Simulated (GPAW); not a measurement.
Crystal: InP.

```
In P
1.0
     4.16811    0.00000    0.00000
    -2.08406    3.60969    0.00000
     0.00000    0.00000    6.83999
In P
2 2
Direct
  0.33333 0.66667 0.00020
  0.66667 0.33333 0.50020
  0.33333 0.66667 0.37480
  0.66667 0.33333 0.87480
```

Measurements of this composition are mostly on another form, of space group No. 216.

| Item | Value |
| --- | --- |
| Program | GPAW 26.7.0 |
| Task | single point |
| Functional | PBE |
| Potentials or basis | GPAW PAW data sets (gpaw-data 1.2.1) |
| Cutoff | 600 eV |
| Basis | pw |
| k mesh | 7 × 7 × 4 |
| Occupations | fermi-dirac, width 0.05 eV |
| Spin | no spin polarisation |

On this cell: pressure 1.5 GPa; largest force under 0.003 eV/Å; band gap on the k mesh 0.65 eV, direct.

The same run follows on a disturbed copy (atoms moved at random, drawn with an rms of 0.05 Å):

```
In P
1.0
     4.16811    0.00000    0.00000
    -2.08406    3.60969    0.00000
     0.00000    0.00000    6.83999
In P
2 2
Direct
  0.32242 0.66394 0.01045
  0.66149 0.32268 0.50119
  0.34331 0.66475 0.37255
  0.67453 0.34540 0.87668
```

**Question.** What changes?

**Answer.** The energy moves by +15.4 meV/atom; pressure 1.6 GPa; largest force 0.927 eV/Å; band gap on the k mesh 0.55 eV, direct.

Forces in eV/Å, atoms in the order of the input:
```
In   0.376  0.369 -0.764
In   0.316  0.245  0.118
P   -0.323 -0.209  0.612
P   -0.369 -0.405  0.034
```

Stress tensor (GPa, compression positive):
```
 1.29 -0.03  0.78
-0.03  0.74  0.62
 0.78  0.62  2.82
```

Caveats: spin-orbit coupling is left out, which moves the levels of the heavy elements.

Of two timed runs behind this (PBE single point; inputs of 4 atoms), the shorter took 59 s of wall time and the longer 3.2 min, on one thread of Arm Neoverse V1. The hosts were shared with other jobs, which can slow a run.
